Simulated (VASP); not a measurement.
# Li2O (Fm-3m) in VASP: further runs, part 2 of 2

VASP 6.6.1. The steps go on from the part before.

## 3. Electron localisation function, LDA

INCAR

```
PREC = Accurate ; ENCUT = 520
EDIFF = 1E-5 ; ISMEAR = -1
SIGMA = 0.02 ; LREAL = False
LASPH = True ; NELM = 100
ALGO = Normal ; ISIF = 2
LWAVE = False ; LCHARG = True
LELF = True
```

KPOINTS

```
Automatic mesh
0
Gamma
  10 10 10
```

POSCAR

```
Li2O
3.2907
    0.000000000000      0.707100125171      0.707100125171
    0.707100125171      0.000000000000      0.707100125171
    0.707100125171      0.707100125171      0.000000000000
O Li
1 2
Direct
    0.0000000000      0.0000000000      0.0000000000
    0.2500000000      0.2500000000      0.2500000000
    0.7500000000      0.7500000000      0.7500000000
```

Potentials or basis: VASP PAW LDA potentials, release 64 (O, Li_sv).

Launch:

```
> cat potpaw_LDA.64/O/POTCAR potpaw_LDA.64/Li_sv/POTCAR > POTCAR
> mpirun -np 1 vasp_std > vasp.out
```

OUTCAR:

```text
PREC = Accurate
   ENCUT = 520
   EDIFF = 1E-5
   ISMEAR = -1
   LREAL = False
   LASPH = True
   NELM = 100
   ISIF = 2

 ion  position               nearest neighbor table
   1  0.000  0.000  0.000-   3 2.02   3 2.02   3 2.02   2 2.02   2 2.02   2 2.02   3 2.02   2 2.02

   2  0.250  0.250  0.250-   1 2.02   1 2.02   1 2.02   1 2.02   3 2.33   3 2.33   3 2.33   3 2.33
                             3 2.33   3 2.33
   3  0.750  0.750  0.750-   1 2.02   1 2.02   1 2.02   1 2.02   2 2.33   2 2.33   2 2.33   2 2.33
                             2 2.33   2 2.33

  LATTYP: Found a face centered cubic cell.
 ALAT       =     4.6537087638

  Lattice vectors:

 A1 = (   0.0000000000,   2.3268543819,   2.3268543819)
 A2 = (   2.3268543819,   0.0000000000,   2.3268543819)
 A3 = (   2.3268543819,   2.3268543819,   0.0000000000)

Analysis of symmetry for initial positions (statically):
=====================================================================
 Subroutine PRICEL returns:
 Original cell was already a primitive cell.

 Routine SETGRP: Setting up the symmetry group for a
 face centered cubic supercell.

 Subroutine GETGRP returns: Found 48 space group operations
 (whereof 48 operations were pure point group operations)
 out of a pool of 48 trial point group operations.

The static configuration has the point symmetry O_h .

Analysis of symmetry for dynamics (positions and initial velocities):
=====================================================================
 Subroutine PRICEL returns:
 Original cell was already a primitive cell.

 Routine SETGRP: Setting up the symmetry group for a
 face centered cubic supercell.

 Subroutine GETGRP returns: Found 48 space group operations
 (whereof 48 operations were pure point group operations)
 out of a pool of 48 trial point group operations.

The dynamic configuration has the point symmetry O_h .

 Subroutine INISYM returns: Found 48 space group operations
 (whereof 48 operations are pure point group operations),
 and found     1 'primitive' translations

----------------------------------------------------------------------------------------

                                     Primitive cell

  volume of cell :      25.1963

  direct lattice vectors                    reciprocal lattice vectors
     0.000000000  2.326854382  2.326854382    -0.214882377  0.214882377  0.214882377
     2.326854382  0.000000000  2.326854382     0.214882377 -0.214882377  0.214882377
     2.326854382  2.326854382  0.000000000     0.214882377  0.214882377 -0.214882377

  length of vectors
     3.290669025  3.290669025  3.290669025     0.372187194  0.372187194  0.372187194

  position of ions in fractional coordinates (direct lattice)
     0.000000000  0.000000000  0.000000000
     0.250000000  0.250000000  0.250000000
     0.750000000  0.750000000  0.750000000

  ion indices of the primitive-cell ions
   primitive index   ion index
                 1           1
                 2           2
                 3           3

----------------------------------------------------------------------------------------

 KPOINTS: Automatic mesh

Automatic generation of k-mesh.
 Grid dimensions read from file:
 generate k-points for:   10   10   10

 Generating k-lattice:

  Cartesian coordinates                     Fractional coordinates (reciprocal lattice)
    -0.021488238  0.021488238  0.021488238     0.100000000  0.000000000  0.000000000
[... 43 lines left out ...]
   total plane-waves  NPLWV =  13824
   dimension x,y,z NGX =    24 NGY =   24 NGZ =   24
   dimension x,y,z NGXF=    48 NGYF=   48 NGZF=   48
   ions per type =               1   2
   NGX,Y,Z   is equivalent  to a cutoff of  12.12, 12.12, 12.12 a.u.
   NGXF,Y,Z  is equivalent  to a cutoff of  24.25, 24.25, 24.25 a.u.
 SYSTEM =  unknown system
   PREC   = accura    normal or accurate (medium, high low for compatibility)
   ISTART =      0    job   : 0-new  1-cont  2-samecut
   ICHARG =      2    charge: 1-file 2-atom 10-const
   ISPIN  =      1    spin polarized calculation?
   LNONCOLLINEAR =      F non collinear calculations
   LSORBIT =      F    spin-orbit coupling
   LASPH  =      T    aspherical Exc in radial PAW
   ENCUT  =  520.0 eV  38.22 Ry    6.18 a.u.   6.12  6.12  6.12*2*pi/ulx,y,z
   NELM   =    100;   NELMIN=  2; NELMDL= -5     # of ELM steps
   EDIFF  = 0.1E-04   stopping-criterion for ELM
   LREAL  =      F    real-space projection
   EDIFFG = 0.1E-03   stopping-criterion for IOM
   NSW    =      0    number of steps for IOM
   IBRION =     -1    ionic relax: 0-MD 1-quasi-New 2-CG
   NFREE  =      0    steps in history (QN), initial steepest desc. (CG)
   ISIF   =      2    stress and relaxation
   ISYM   =      2    0-nonsym 1-usesym 2-fastsym
   POTIM  = 0.5000    time-step for ionic-motion
   TEBEG  =    0.0;   TEEND  =   0.0 temperature during run
   PSTRESS=    0.0 pullay stress
   NELECT =      12.0000    total number of electrons
   NUPDOWN=      -1.0000    fix difference up-down
   EMIN   =  10.00;   EMAX   =-10.00  energy-range for DOS
   EFERMI =   0.00;   METHOD = LEGACY
   ISMEAR =    -1;   SIGMA  =   0.02  broadening in eV -4-tet -1-fermi 0-gaus
   EFERMI_NEDOS =   21; number of points for ismear=-14 and -15
   IALGO  =     38    algorithm
   IMIX   =      4    mixing-type and parameters
     AMIX     =   0.40;   BMIX     =  1.00
     AMIX_MAG =   1.60;   BMIX_MAG =  1.00
  volume/ion in A,a.u.               =       8.40        56.68
  Fermi-wavevector in a.u.,A,eV,Ry     =   1.278467  2.415951 22.238406  1.634477
  Thomas-Fermi vector in A             =   2.411008
   LORBIT       =      0    0 simple, 1 ext, 2 COOP (PROOUT), +10 PAW based schemes
   GGA     = CA    functional components
   LHFCALC =     F    Hartree Fock is set to
   AEXX    =    0.0000 exact exchange contribution
   IVDW    =     0    specifies the selected vdW correction
   LEPSILON=     F    determine dielectric tensor
   LRPA    =     F    only Hartree local field effects (RPA)
 non-spin polarized calculation
  energy-cutoff  :      520.00
  volume of cell :       25.20
 maximum number of plane-waves:       700
   NGX = 13   NGY = 13   NGZ = 13

 number of electron      11.9999976 magnetization

 Free energy of the ion-electron system (eV)
  ---------------------------------------------------
  ext. energy  EPLUGINS =         0.00000000
  ---------------------------------------------------
  free energy    TOTEN  =       -15.68498573 eV

  energy without entropy =      -15.68498573  energy(sigma->0) =      -15.68498573

 E-fermi :   1.4424     XC(G=0): -10.1402

 val. band max:        1.0304864511   @ k =   0.0000   0.0000   0.0000
 cond. band min:       5.7851530237   @ k =   0.5000   0.5000   0.0000
 fundamental gap:      4.7546665726
 Fermi energy:         1.4423795007

 k-point     1 :       0.0000    0.0000    0.0000
  band No.  band energies     occupation
      1     -40.9070      2.00000
      2     -40.5624      2.00000
      3     -14.0377      2.00000
      4       1.0305      2.00000
      5       1.0305      2.00000
      6       1.0305      2.00000
      7       6.1255      0.00000
      8      12.4928      0.00000
      9      12.4928      0.00000
     10      12.4928      0.00000
[... 287 lines left out ...]
 k-point    24 :       0.4000    0.3000    0.0000
  band No.  band energies     occupation
      1     -40.7943      2.00000
      2     -40.6453      2.00000
      3     -13.8250      2.00000
      4      -0.6068      2.00000
      5      -0.0627      2.00000
      6      -0.0072      2.00000
      7       6.6794      0.00000
      8      13.2080      0.00000
      9      13.5838      0.00000
     10      14.7323      0.00000

 [... further k-points ...]

------------------------ aborting loop because EDIFF is reached ----------------------------------------

  FORCE on cell =-STRESS in cart. coord.  units (eV):
  Direction    XX          YY          ZZ          XY          YZ          ZX
  --------------------------------------------------------------------------------------
  -------------------------------------------------------------------------------------
  Total       -1.2671801     -1.2671801     -1.2671801      0.0000000     -0.0000000     -0.0000000
  in kB      -80.5770412    -80.5770412    -80.5770412      0.0000000     -0.0000000     -0.0000000
  external PRESSURE =     -80.5770412 kB  Pullay stress =       0.0000000 kB

 VOLUME and BASIS-vectors are now :
 -----------------------------------------------------------------------------
  energy-cutoff  :      520.00
  volume of cell :       25.20
      direct lattice vectors                 reciprocal lattice vectors
     0.000000000  2.326854382  2.326854382    -0.214882377  0.214882377  0.214882377
     2.326854382  0.000000000  2.326854382     0.214882377 -0.214882377  0.214882377
     2.326854382  2.326854382  0.000000000     0.214882377  0.214882377 -0.214882377

 POSITION                                       TOTAL-FORCE (eV/Angst)
 -----------------------------------------------------------------------------------
      0.00000      0.00000      0.00000         0.000000     -0.000000      0.000000
      1.16343      1.16343      1.16343        -0.000000     -0.000000     -0.000000
      3.49028      3.49028      3.49028         0.000000      0.000000      0.000000
 -----------------------------------------------------------------------------------
    total drift:                               -0.000000      0.000000      0.000000

  FREE ENERGIE OF THE ION-ELECTRON SYSTEM (eV)
  ---------------------------------------------------
  free  energy   TOTEN  =       -15.6849857345 eV

  energy  without entropy=      -15.6849857345  energy(sigma->0) =      -15.68498573
```

OSZICAR:

```text
N       E                     dE             d eps       ncg     rms          rms(c)
DAV:   1     0.415913518368E+02    0.41591E+02   -0.64060E+03   940   0.130E+03
DAV:   2    -0.121262395835E+02   -0.53718E+02   -0.51074E+02  1112   0.239E+02
DAV:   3    -0.173538693874E+02   -0.52276E+01   -0.52069E+01  1682   0.615E+01
DAV:   4    -0.174208196511E+02   -0.66950E-01   -0.66885E-01  1254   0.780E+00
DAV:   5    -0.174211391862E+02   -0.31954E-03   -0.31950E-03  1426   0.481E-01    0.722E+00
DAV:   6    -0.157843092431E+02    0.16368E+01   -0.95251E+00   946   0.192E+01    0.299E+00
DAV:   7    -0.157139319744E+02    0.70377E-01   -0.30177E-01  1058   0.444E+00    0.141E+00
DAV:   8    -0.156857687092E+02    0.28163E-01   -0.67113E-02  1064   0.287E+00    0.325E-01
DAV:   9    -0.156848793396E+02    0.88937E-03   -0.58031E-03  1338   0.727E-01    0.106E-01
DAV:  10    -0.156850503746E+02   -0.17104E-03   -0.34320E-04  1076   0.196E-01    0.722E-02
DAV:  11    -0.156849866882E+02    0.63686E-04   -0.92620E-05  1050   0.121E-01    0.110E-02
DAV:  12    -0.156849857345E+02    0.95363E-06   -0.27762E-06   566   0.223E-02
   1 F= -.15684986E+02 E0= -.15684986E+02  d E =-.566357E-11
```

Wall time 9.4 s (1 thread of Intel Xeon Platinum 8488C (Sapphire Rapids), shared host); peak memory 0.12 GiB.

Results:

* Free energy: -15.6850 eV
* Band gap on the k mesh: 4.75 eV, indirect (least direct gap 5.09 eV)

Caveat: the cutoff is under 1.25 times the usual one of these potentials, so pressure, stress and relaxed cells hold a basis-set (Pulay) error. Expect the measured gap to be larger: semilocal functionals such as LDA lack the derivative discontinuity.

## 4. Relaxation of the atoms, HSE03 (atoms moved at random, drawn with an rms of 0.05 Å)

POSCAR

```
Li2O
1.0
    0.0000000000      2.3268543819      2.3268543819
    2.3268543819      0.0000000000      2.3268543819
    2.3268543819      2.3268543819      0.0000000000
O Li
1 2
Selective dynamics
Direct
   -0.0148270000      0.0070780000      0.0158070000  F F F
    0.2570830000      0.2347420000      0.2750520000  T T T
    0.7512980000      0.7399790000      0.7535160000  T T T
```

INCAR.step1

```
SYSTEM = Li2O
PREC = Accurate
ENCUT = 500
EDIFF = 1E-5
ISMEAR = 0
SIGMA = 0.05
LREAL = .FALSE.
LASPH = .TRUE.
NELM = 100
ALGO = Normal
LWAVE = .TRUE.
LCHARG = .FALSE.
GGA = PE
```

INCAR.step2

```
SYSTEM = Li2O
PREC = Accurate
ENCUT = 500
EDIFF = 1E-6
ISMEAR = 0
SIGMA = 0.05
LREAL = .FALSE.
LASPH = .TRUE.
NELM = 100
ALGO = Normal
ISIF = 2
LWAVE = .FALSE.
LCHARG = .FALSE.
GGA = PE
LHFCALC = .TRUE.
HFSCREEN = 0.3
PRECFOCK = Fast
IBRION = 2
NSW = 40
EDIFFG = -0.005
ISTART = 1
```

KPOINTS

```
regular mesh
0
G
  5 5 5
  0 0 0
```

Potentials or basis: VASP PAW PBE potentials, release 54 (O, Li).

Launch:

```
> cat potpaw_PBE.54/O/POTCAR potpaw_PBE.54/Li/POTCAR > POTCAR
> cp INCAR.step1 INCAR
> mpirun -np 1 vasp_std > vasp.out
> cp INCAR.step2 INCAR
> mpirun -np 1 vasp_std > vasp.out
```

It took 10 min on 1 thread of Intel Xeon Platinum 8488C (Sapphire Rapids), shared host; peak memory 0.24 GiB.

It converged, with:

- Free energy: -16.3167 eV
- Energy gained by relaxing: 6.2 meV/atom
- Ionic steps: 6
- Pressure after relaxing: -3.8 GPa
- Band gap on the k mesh: 6.49 eV, direct

The path:
```csv
step,energy change (eV),largest force (eV/Å),pressure (GPa)
1,0.0000,0.3068,-3.52
2,-0.0069,0.2627,-3.60
3,-0.0150,0.1697,-3.73
4,-0.0163,0.1351,-3.76
5,-0.0185,0.0278,-3.80
6,-0.0186,0.0044,-3.80
```

Final structure:
```xyz
3
Lattice="0.0000 2.3269 2.3269 2.3269 0.0000 2.3269 2.3269 2.3269 0.0000" Properties=species:S:1:pos:R:3 pbc="T T T"
O     0.0533    2.3291    2.3088
Li    1.2164    1.1656    1.1455
Li    3.5442    3.4925    3.4717
```

Levels at points of the mesh, in eV from the valence-band top:
| k point | band 1 | band 2 | band 3 | band 4 | band 5 | band 6 | band 7 | band 8 |
| --- | --- | --- | --- | --- | --- | --- | --- | --- |
| (0.00, 0.00, 0.00) | -16.88 | 0.00 | 0.00 | 0.00 | 6.49 | 13.42 | 13.42 | 13.42 |

Caveat: the k mesh is coarse (spacing up to 0.47 Å⁻¹), so the values aren't converged, least of all with exact exchange; the PAW data sets were made with another functional, which shifts forces and pressure a little; an odd mesh through Γ misses points on the zone boundary, where band edges often lie.

## 5. Single point, RPBE

INCAR

```
SYSTEM = Li2O
ALGO     = Normal         ! electronic algorithm
EDIFF    = 1E-6           ! SCF threshold, eV
ENCUT    = 520            ! plane-wave cutoff, eV
GGA      = RP             ! functional
ISIF     = 2              ! what is computed and relaxed
ISMEAR   = 0              ! smearing method
LASPH    = .True.         ! aspherical terms in the spheres
LCHARG   = .False.        ! write CHGCAR
LREAL    = .False.        ! projectors in reciprocal space
LWAVE    = .False.        ! write WAVECAR
NBANDS   = 13             ! bands
NELM     = 60             ! most SCF steps
PREC     = Accurate       ! precision mode
SIGMA    = 0.1            ! smearing width, eV
```

KPOINTS

```
k-points
0
Gamma
  10 10 10
  0 0 0
```

POSCAR

```
Li2O
1.0
    0.0000000000      2.3268543819      2.3268543819
    2.3268543819      0.0000000000      2.3268543819
    2.3268543819      2.3268543819      0.0000000000
O Li
1 2
Cartesian
    0.0000000000      0.0000000000      0.0000000000
    1.1634271910      1.1634271910      1.1634271910
    3.4902815728      3.4902815728      3.4902815728
```

Potentials or basis: VASP PAW PBE potentials, release 64 (O, Li_sv).

Launch:

```
> cat potpaw_PBE.64/O/POTCAR potpaw_PBE.64/Li_sv/POTCAR > POTCAR
> mpirun -np 1 vasp_std > vasp.out
```

It took 4.5 s on 1 thread of Intel Xeon 6975P-C (Granite Rapids), shared host; peak memory 0.13 GiB.

The run converged. Its results:

- Free energy: -13.6515 eV
- Band gap on the k mesh: 5.06 eV, indirect (least direct gap 5.22 eV)

Levels at points of the mesh, in eV from the valence-band top:
```csv
k point,band 4,band 5,band 6,band 7,band 8,band 9
"(0.00, 0.00, 0.00)",0.00,0.00,0.00,5.22,12.05,12.05
"(0.50, 0.00, 0.00)",-2.68,-0.43,-0.43,9.18,9.76,12.13
"(0.50, 0.50, 0.00)",-1.56,-1.32,-1.32,5.06,13.55,13.55
```

Caveat: the cutoff is under 1.25 times the usual one of these potentials, so pressure, stress and relaxed cells hold a basis-set (Pulay) error; the PAW data sets were made with another functional, which shifts forces and pressure a little.

## 6. For comparison

An earlier run on the cell as given: functional PBE; potentials or basis VASP PAW PBE potentials, release 64 (O, Li_sv); cutoff 520 eV; k mesh 10 × 10 × 10; occupations fermi-dirac, width 0.05 eV; no spin polarisation.

- Band gap on the k mesh: 4.93 eV, indirect (least direct gap 5.12 eV)

## 7. Summary

| task | level | potentials or basis | cell | k mesh | cutoff (eV) | smearing | grid for exact exchange (PRECFOCK) | atoms held fixed (from 0) | other keys | mesh quality | gap on the mesh (eV) |
| --- | --- | --- | --- | --- | --- | --- | --- | --- | --- | --- | --- |
| electron localisation function | LDA | VASP PAW LDA potentials, release 64 (O, Li_sv) | as given | 10 × 10 × 10 | 520 | fermi-dirac 0.02 eV | - | - | EDIFF = 1e-05 | not flagged | 4.75 |
| relaxation of the atoms | HSE03 | VASP PAW PBE potentials, release 54 (O, Li) | atoms relaxed from: atoms moved at random, drawn with an rms of 0.05 Å | 5 × 5 × 5 | 500 | gaussian 0.05 eV | Fast | [0] | - | coarse | 6.49 |
| single point | RPBE | VASP PAW PBE potentials, release 64 (O, Li_sv) | as given | 10 × 10 × 10 | 520 | gaussian 0.1 eV | - | - | - | not flagged | 5.06 |
| single point | PBE | VASP PAW PBE potentials, release 64 (O, Li_sv) | as given | 10 × 10 × 10 | 520 | fermi-dirac 0.05 eV | - | - | - | not flagged | 4.93 |

Alike in all rows: no spin polarisation.

Caveats: some runs use coarse meshes; the cutoff is under 1.25 times the usual one of these potentials, so pressure, stress and relaxed cells hold a basis-set (Pulay) error (some runs); the PAW data sets were made with another functional, which shifts forces and pressure a little (some runs); an odd mesh through Γ misses points on the zone boundary, where band edges often lie (some runs).

Total energies depend on the potentials used, so only differences within one code and one set of settings carry meaning.
